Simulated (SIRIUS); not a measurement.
AlAs, 2 atoms in the cell. It takes space group Fm-3m (No. 225, cubic). The conventional cell has a = 5.297 Å, b = 5.297 Å, c = 5.297 Å, α = 90.00°, β = 90.00°, γ = 90.00°. As (site symmetry m-3m) is surrounded by 6 Al at 2.65 Å. Around Al (site symmetry m-3m) lie 6 As at 2.65 Å. Measurements of this composition are mostly on another form, of space group No. 216.

```yaml
Program: SIRIUS 7.10.0
Task: single point
Functional: PBE
Potentials_or_basis: SPMS 1.0 PBE (norm-conserving)
Cutoff: 1152 eV
Density_cutoff: 4606 eV
k_mesh: 9 × 9 × 9
Occupations: fermi-dirac, width 0.05 eV
Spin: no spin polarisation
Libxc_names: "[\"XC_GGA_X_PBE\", \"XC_GGA_C_PBE\"]"
Energy_tol: 1e-08 Ha
Density_tol: 1e-06
Mixer: anderson
Mixing_beta: 0.7
Max_scf: 100
Radial_cutoff_for_the_potentials'_integrals: 6.5 bohr
```

Potentials or basis: SPMS 1.0 PBE (norm-conserving).

The run is started by

```sh
$ upf_to_json 33_As_15_1.8_2.1_pbe_n_v1.0.upf
$ upf_to_json 13_Al_3_1.9_1.9_pbe_n_v1.0.upf
$ OMP_NUM_THREADS=1 sirius.scf --input=sirius.json --output=out.json --task=0
```

Hardware: 1 thread of Arm Neoverse V2 (shared host).

**Question.** Estimate the wall time of this run.

**Answer.** It took 37 s on 1 thread of Arm Neoverse V2, with other jobs on the host, peak memory 0.35 GiB. Counts: scf iterations 11, k points 35, plane waves 3287, bands 16.
